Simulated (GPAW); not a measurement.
# SnS2 (Berndtite-2T) (P-3m1) in GPAW: notebook

Aim: see how the results for SnS2 (Berndtite-2T) move with the level of theory and the settings. Levels: PBE+D3(BJ), PBE. Tasks: relaxation of cell and atoms, single point.

Everything below comes from runs of GPAW 26.7.0. Logs are shortened: lines on timing, memory, paths and dates and some standing lists are left out, and cuts for length are marked. The log counts tension as positive stress, the text compression.

**1. The structure**

It takes space group P-3m1 (No. 164, trigonal). The conventional cell has a = 3.639 Å, b = 3.639 Å, c = 5.868 Å, α = 90.00°, β = 90.00°, γ = 120.00°. Sn (site symmetry -3m) is surrounded by 6 S at 2.56 Å. S (site symmetry 3m) has 3 Sn at 2.56 Å as nearest neighbours.

**2. Relaxation of cell and atoms, PBE+D3(BJ), target pressure 5 GPa, at which the enthalpy is minimised**

Contents of run.py:

```python
from ase.calculators.mixing import SumCalculator
from ase.filters import FrechetCellFilter
from ase.io import read, write
from ase.optimize import BFGS
from ase.units import GPa
from dftd3.ase import DFTD3
from gpaw import GPAW, PW

atoms = read('POSCAR')

calc = GPAW(mode=PW(600),
            xc='PBE',
            kpts={'size': (6, 6, 3), 'gamma': True},
            occupations={'name': 'fermi-dirac', 'width': 0.05},
            nbands=24,
            convergence={'density': 1e-05, 'energy': 1e-05},
            maxiter=150,
            txt='gpaw.txt')
atoms.calc = SumCalculator([calc, DFTD3(method='pbe', damping='d3bj')])
opt = BFGS(FrechetCellFilter(atoms, scalar_pressure=5 * GPa), trajectory='relax.traj', logfile='-')
done = opt.run(fmax=0.05, steps=40)
calc.write('gs.gpw')
write('result.traj', atoms)
print('Converged:', done)
print('Cell:', atoms.cell.cellpar().round(4))
print('Volume:', round(atoms.get_volume(), 4))
print(atoms.get_scaled_positions().round(5))
```

Contents of POSCAR:

```
SnS2
1.0
    3.6390000000      0.0000000000      0.0000000000
   -1.8195000000      3.1514664444      0.0000000000
    0.0000000000      0.0000000000      5.8680000000
Sn S
1 2
Direct
    0.0000000000      0.0000000000      0.0000000000
    0.6666666667      0.3333333333      0.7500000000
    0.3333333333      0.6666666667      0.2500000000
```

Potentials or basis: GPAW PAW data sets (gpaw-data 1.2.1), pw.

Command:

```bash
OMP_NUM_THREADS=1 python run.py
```

gpaw.txt:

```text
__  _  _
 | _ |_)|_||  |
 |__||  | ||/\| - 26.7.0

Input parameters:
  mode=PW(ecut=600.0),
  convergence={'density': 1e-05, 'energy': 1e-05},
  kpts=MonkhorstPack(size=(6, 6, 3), gamma=True),
  maxiter=150,
  nbands=24,
  occupations=Occupations(name='fermi-dirac', width=0.05),
  xc=XC(name='PBE')

Diagonalizing LCAO Hamiltonian
Converting LCAO to pw mode

            S

         S

       Sn

Atoms  # Å, Bohr magnetons
|   | symbol |         x |        y |        z |    initial magnetic moments |
|---|--------|-----------|----------|----------|-----------------------------|
| 0 |     Sn |  0.000000 | 0.000000 | 0.000000 | ( 0.0000,  0.0000,  0.0000) |
| 1 |      S |  1.819500 | 1.050489 | 4.401000 | ( 0.0000,  0.0000,  0.0000) |
| 2 |      S | -0.000000 | 2.100978 | 1.467000 | ( 0.0000,  0.0000,  0.0000) |

Unit cell  # Å
| periodic |         x |        y |        z |  lengths |     angles |
|----------|-----------|----------|----------|----------|------------|
|      yes |  3.639000 | 0.000000 | 0.000000 | 3.639000 |  90.000000 |
|      yes | -1.819500 | 3.151466 | 0.000000 | 3.639000 |  90.000000 |
|      yes |  0.000000 | 0.000000 | 5.868000 | 5.868000 | 120.000000 |

Number of symmetries: 12
Symmetry operations  # r_c * U_cc + t_c -> r_c
|    | kind |            matrix            |
|----|------|------------------------------|
|  0 |  σ   |  1, 1, 0,  0,-1, 0,  0, 0, 1 |
|  1 |  S6  |  1, 1, 0, -1, 0, 0,  0, 0,-1 |
|  2 |  E   |  1, 0, 0,  0, 1, 0,  0, 0, 1 |
|  3 |  C2  |  1, 0, 0, -1,-1, 0,  0, 0,-1 |
|  4 |  C2  |  0, 1, 0,  1, 0, 0,  0, 0,-1 |
|  5 |  C3  |  0, 1, 0, -1,-1, 0,  0, 0, 1 |
|  6 |  S6  |  0,-1, 0,  1, 1, 0,  0, 0,-1 |
|  7 |  σ   |  0,-1, 0, -1, 0, 0,  0, 0, 1 |
|  8 |  σ   | -1, 0, 0,  1, 1, 0,  0, 0, 1 |
|  9 |  i   | -1, 0, 0,  0,-1, 0,  0, 0,-1 |
| 10 |  C3  | -1,-1, 0,  1, 0, 0,  0, 0, 1 |
| 11 |  C2  | -1,-1, 0,  0, 1, 0,  0, 0,-1 |

BZ-sampling:
  Number of BZ points: 108
  Number of IBZ points: 17

  Monkhorst-Pack size: [6, 6, 3]
  Monkhorst-Pack shift: [0.08333333333333333, 0.08333333333333333, 0.0]

K-points  # in reciprocal-cell coordinates
|     |                                coordinates |     weight |
|-----|--------------------------------------------|------------|
|   0 | (  0.00000000,   0.00000000,   0.00000000) | 0.00925926 |
|   1 | (  0.00000000,   0.00000000,   0.33333333) | 0.01851852 |
|   2 | (  0.16666667,   0.00000000,  -0.33333333) | 0.05555556 |
|   3 | (  0.16666667,   0.00000000,   0.00000000) | 0.05555556 |
|   4 | (  0.16666667,   0.00000000,   0.33333333) | 0.05555556 |
|   5 | (  0.33333333,  -0.16666667,   0.00000000) | 0.05555556 |
|   6 | (  0.33333333,  -0.16666667,   0.33333333) | 0.11111111 |
|   7 | (  0.33333333,   0.00000000,  -0.33333333) | 0.05555556 |
|   8 | (  0.33333333,   0.00000000,   0.00000000) | 0.05555556 |
|   9 | (  0.33333333,   0.00000000,   0.33333333) | 0.05555556 |
| ... |                                            |            |
|  16 | (  0.50000000,   0.50000000,   0.33333333) | 0.05555556 |

Plane wave coefficients: 2297
Cutoff: 600.0 eV

Spin-components: 1 (collinear spins)
Bands:           24
Projectors:      16
Spin-degeneracy: 2
Datatype:        complex128

Parallelization:
  kpt:    1
  domain: 1
  band:   1

Density:
  Valence electrons: 26.0
  Components: 1
  Grid points: [21 21 35]
  Charge: 0.0  # |e|

Potential:
  Grid points: [21 21 35]

species:
  Sn:
    name:    Tin
    Z:       50.0
    valence: 14
    core:    36
    charge:  0.0  # [|e|]
    compensation charges:
      type: gauss
      rc: 0.38  # [Å]
      lmax: 2
    cutoffs:
      filter: 2.23  # [Å]
      core: 2.35  # [Å]
    projectors
[... 87 lines left out ...]
Energy contributions:
  Kinetic:          24.244562
  Coulomb:         -21.891285
  Zero:              0.109575
  External:          0.000000
  Xc:              -15.799101
  Entropy:          -0.000000
  Spinorbit:         0.000000
  ----------------------------
  Free energy:     -13.336250
  Extrapolated:    -13.336250

dipole moment: (-6.042986, -10.466759, -19.489004)  # |e|*Ang

Fermi level: 5.501
Eigenvalues  # (at kpt = [0.000, 0.000, 0.000])
| band index |      eig [eV] | occ [0-2] |
|------------|---------------|-----------|
|          0 |       -16.176 |     2.000 |
|        ... |               |           |
|          5 |        -9.090 |     2.000 |
|          6 |        -7.006 |     2.000 |
|          7 |        -0.870 |     2.000 |
|          8 |         4.127 |     2.000 |
|          9 |         4.127 |     2.000 |
|         10 |         4.411 |     2.000 |
[... 8 lines left out ...]
|         19 |        14.254 |     0.000 |
|         20 |        15.478 |     0.000 |
|        ... |               |           |
|         23 |        16.432 |     0.000 |

Gap: 1.443 eV
Transition (v -> c):
  (s=0, k=0, n=12, [0.00, 0.00, 0.00]) -> (s=0, k=16, n=13, [0.50, 0.50, 0.33])
Direct/indirect transitions are different
Direct gap: 1.979 eV
Transition at: (s=0, k=0, n=12, [0.00, 0.00, 0.00])

Stress tensor  # eV/Ang^3
|         x |         y |         z |
|-----------|-----------|-----------|
| -0.025858 |  0.000000 |  0.000000 |
|  0.000000 | -0.025858 | -0.000000 |
|  0.000000 | -0.000000 | -0.023549 |

Forces  # eV/Ang
|        x |       y |        z |
|----------|---------|----------|
| -0.00000 | 0.00000 |  0.00000 |  # Sn   0
| -0.00000 | 0.00000 | -0.19883 |  # S    1
|  0.00000 | 0.00000 |  0.19883 |  # S    2

Interpolating wave functions to new cell

            S

         S

       Sn

Atoms  # Å, Bohr magnetons
|   | symbol |         x |        y |        z |    initial magnetic moments |
|---|--------|-----------|----------|----------|-----------------------------|
| 0 |     Sn |  0.000000 | 0.000000 | 0.000000 | ( 0.0000,  0.0000,  0.0000) |
| 1 |      S |  1.815478 | 1.048167 | 4.387067 | ( 0.0000,  0.0000,  0.0000) |
| 2 |      S | -0.000000 | 2.096334 | 1.466358 | ( 0.0000,  0.0000,  0.0000) |

Unit cell  # Å
| periodic |         x |        y |         z |  lengths |     angles |
|----------|-----------|----------|-----------|----------|------------|
|      yes |  3.630957 | 0.000000 | -0.000000 | 3.630957 |  90.000000 |
|      yes | -1.815478 | 3.144501 |  0.000000 | 3.630957 |  90.000000 |
|      yes | -0.000000 | 0.000000 |  5.853426 | 5.853426 | 120.000000 |

Number of symmetries: 12
Symmetry operations  # r_c * U_cc + t_c -> r_c
|    | kind |            matrix            |
|----|------|------------------------------|
|  0 |  σ   |  1, 1, 0,  0,-1, 0,  0, 0, 1 |
|  1 |  S6  |  1, 1, 0, -1, 0, 0,  0, 0,-1 |
|  2 |  E   |  1, 0, 0,  0, 1, 0,  0, 0, 1 |
|  3 |  C2  |  1, 0, 0, -1,-1, 0,  0, 0,-1 |
|  4 |  C2  |  0, 1, 0,  1, 0, 0,  0, 0,-1 |
|  5 |  C3  |  0, 1, 0, -1,-1, 0,  0, 0, 1 |
|  6 |  S6  |  0,-1, 0,  1, 1, 0,  0, 0,-1 |
|  7 |  σ   |  0,-1, 0, -1, 0, 0,  0, 0, 1 |
|  8 |  σ   | -1, 0, 0,  1, 1, 0,  0, 0, 1 |
|  9 |  i   | -1, 0, 0,  0,-1, 0,  0, 0,-1 |
| 10 |  C3  | -1,-1, 0,  1, 0, 0,  0, 0, 1 |
| 11 |  C2  | -1,-1, 0,  0, 1, 0,  0, 0,-1 |

BZ-sampling:
  Number of BZ points: 108
  Number of IBZ points: 17

  Monkhorst-Pack size: [6, 6, 3]
  Monkhorst-Pack shift: [0.08333333333333333, 0.08333333333333333, 0.0]

K-points  # in reciprocal-cell coordinates
|     |                                coordinates |     weight |
|-----|--------------------------------------------|------------|
|   0 | (  0.00000000,   0.00000000,   0.00000000) | 0.00925926 |
|   1 | (  0.00000000,   0.00000000,   0.33333333) | 0.01851852 |
|   2 | (  0.16666667,   0.00000000,  -0.33333333) | 0.05555556 |
|   3 | (  0.16666667,   0.00000000,   0.00000000) | 0.05555556 |
|   4 | (  0.16666667,   0.00000000,   0.33333333) | 0.05555556 |
|   5 | (  0.33333333,  -0.16666667,   0.00000000) | 0.05555556 |
|   6 | (  0.33333333,  -0.16666667,   0.33333333) | 0.11111111 |
|   7 | (  0.33333333,   0.00000000,  -0.33333333) | 0.05555556 |
|   8 | (  0.33333333,   0.00000000,   0.00000000) | 0.05555556 |
|   9 | (  0.33333333,   0.00000000,   0.33333333) | 0.05555556 |
| ... |                                            |            |
|  16 | (  0.50000000,   0.50000000,   0.33333333) | 0.05555556 |

Plane wave coefficients: 2249
Cutoff: 600.0 eV

Spin-components: 1 (collinear spins)
Bands:           24
Projectors:      16
Spin-degeneracy: 2
Datatype:        complex128
[... 1852 lines left out ...]
Fermi level: 6.992
Eigenvalues  # (at kpt = [0.000, 0.000, 0.000])
| band index |      eig [eV] | occ [0-2] |
|------------|---------------|-----------|
|          0 |       -14.937 |     2.000 |
|        ... |               |           |
|          5 |        -8.165 |     2.000 |
|          6 |        -5.673 |     2.000 |
|          7 |        -0.176 |     2.000 |
|          8 |         5.408 |     2.000 |
|          9 |         5.408 |     2.000 |
|         10 |         5.495 |     2.000 |
[... 8 lines left out ...]
|         19 |        15.761 |     0.000 |
|         20 |        16.656 |     0.000 |
|        ... |               |           |
|         23 |        17.606 |     0.000 |

Gap: 1.007 eV
Transition (v -> c):
  (s=0, k=0, n=12, [0.00, 0.00, 0.00]) -> (s=0, k=7, n=13, [0.33, 0.00, -0.33])
Direct/indirect transitions are different
Direct gap: 1.574 eV
Transition at: (s=0, k=0, n=12, [0.00, 0.00, 0.00])

Stress tensor  # eV/Ang^3
|         x |         y |         z |
|-----------|-----------|-----------|
| -0.048864 |  0.000000 | -0.000000 |
|  0.000000 | -0.048864 |  0.000000 |
| -0.000000 |  0.000000 | -0.049339 |

Forces  # eV/Ang
|        x |        y |        z |
|----------|----------|----------|
|  0.00000 |  0.00000 |  0.00000 |  # Sn   0
| -0.00000 |  0.00000 |  0.05162 |  # S    1
|  0.00000 | -0.00000 | -0.05162 |  # S    2

# Writing to gs.gpw (mode='')
```

Wall time 2.2 min (1 thread of Arm Neoverse V1, shared host); peak memory 0.25 GiB.

Results:

```
Free energy                                            : -14.2388 eV
Relaxed volume                                         : 20.27 Å³/atom
Relaxed cell                                           : a = 3.608 Å, b = 3.608 Å, c = 5.393 Å, α = 90.00°, β = 90.00°, γ = 120.00°
Space group after relaxing (to 0.05 Å)                 : P-3m1 (No. 164)
Energy change on relaxing (the enthalpy is what falls) : +28.9 meV/atom
Ionic steps                                            : 9
Pressure after relaxing                                : 4.8 GPa
Largest force after relaxing                           : 0.038 eV/Å
Band gap on the k mesh                                 : 1.01 eV, indirect (least direct gap 1.57 eV)
Dispersion energy per atom                             : -0.369 eV
```

Forces on the atoms (eV/Å):
```
Sn   0.000  0.000  0.000
S    0.000  0.000  0.038
S    0.000  0.000 -0.038
```

The path:
| step | energy change (eV) | largest force (eV/Å) | pressure (GPa) | volume (Å³) |
| --- | --- | --- | --- | --- |
| 1 | 0.0000 | 0.2107 | 1.54 | 67.30 |
| 2 | 0.0039 | 0.2457 | 2.00 | 66.83 |
| 3 | 0.0835 | 0.4828 | 6.42 | 62.70 |
| 4 | 0.0829 | 0.4045 | 6.28 | 62.49 |
| 5 | 0.0897 | 0.0838 | 5.06 | 61.51 |
| 6 | 0.0875 | 0.1236 | 4.84 | 61.48 |
| 7 | 0.0841 | 0.2159 | 4.25 | 61.12 |
| 8 | 0.0847 | 0.1465 | 4.41 | 60.93 |
| 9 | 0.0866 | 0.0380 | 4.81 | 60.81 |

Final structure:
```
CELL_PARAMETERS angstrom
3.60846 0.00000 0.00000
-1.80423 3.12502 0.00000
0.00000 0.00000 5.39292
ATOMIC_POSITIONS crystal
Sn 0.00000 0.00000 0.00000
S 0.66667 0.33333 0.72687
S 0.33333 0.66667 0.27313
```

Caveat: the real-space grid changes only in steps as the cell moves; spin-orbit coupling is left out, which moves the levels of the heavy elements; an odd mesh through Γ misses points on the zone boundary, where band edges often lie.

**3. Single point, PBE**

Contents of run.py:

```python
from ase.dft.bandgap import bandgap
from ase.io import read, write
from ase.units import GPa
from gpaw import GPAW, PW

atoms = read('SnS2.cif')

calc = GPAW(mode=PW(340),
            xc='PBE',
            kpts={'size': (6, 6, 3), 'gamma': True},
            occupations={'name': 'fermi-dirac', 'width': 0.05},
            nbands=24,
            convergence={'density': 1e-05, 'energy': 1e-05},
            maxiter=75,
            txt='gpaw.txt')
atoms.calc = calc
energy = atoms.get_potential_energy()
forces = atoms.get_forces()
stress = atoms.get_stress()
calc.write('gs.gpw')
write('result.traj', atoms)
print(f'Energy: {energy:.6f} eV')
print('Forces (eV/A):')
print(forces.round(4))
print('Stress (GPa):', (stress / GPa).round(3))
print('Fermi level:', round(calc.get_fermi_level(), 4), 'eV')
print(f'Gap: {bandgap(calc)[0]:.4f} eV, direct: {bandgap(calc, direct=True)[0]:.4f} eV')
```

Contents of SnS2.cif:

```cif
data_SnS2
_cell_length_a 3.63900000
_cell_length_b 3.63900000
_cell_length_c 5.86800000
_cell_angle_alpha 90.00000000
_cell_angle_beta 90.00000000
_cell_angle_gamma 120.00000000
_space_group_name_H-M_alt 'P-3m1'
_space_group_name_Hall '-P 3 2"'
_space_group_IT_number 164
loop_
_space_group_symop_operation_xyz
'x,y,z'
'-x,-y,-z'
'-y,x-y,z'
'y,-x+y,-z'
'-x+y,-x,z'
'x-y,x,-z'
'y,x,-z'
'-y,-x,z'
'x-y,-y,-z'
'-x+y,y,z'
'-x,-x+y,-z'
'x,x-y,z'
loop_
_atom_site_label
_atom_site_type_symbol
_atom_site_symmetry_multiplicity
_atom_site_Wyckoff_symbol
_atom_site_fract_x
_atom_site_fract_y
_atom_site_fract_z
_atom_site_occupancy
Sn1 Sn 1 a 0.0000000000 0.0000000000 0.0000000000 1
S1 S 2 d 0.6666666667 0.3333333333 0.7500000000 1
```

Potentials or basis: GPAW PAW data sets (gpaw-data 1.2.1), pw.

Command:

```bash
OMP_NUM_THREADS=1 python run.py
```

It took 7.8 s on 1 thread of Arm Neoverse V1, shared host; peak memory 0.14 GiB.

These settings aren't checked as converged: the numbers below hold their error.

What came out:

```yaml
Free_energy: -12.9293 eV
Pressure: 1.1 GPa
Largest_force: 0.199 eV/Å
Band_gap_on_the_k_mesh: 1.44 eV, indirect (least direct gap 1.98 eV)
```

Caveat: the cutoff is short for stress and forces, so pressures can be off by a GPa or more; spin-orbit coupling is left out, which moves the levels of the heavy elements; an odd mesh through Γ misses points on the zone boundary, where band edges often lie; this functional lacks dispersion, which binds the layers, so the pressure and a relaxed spacing across them are unreliable.
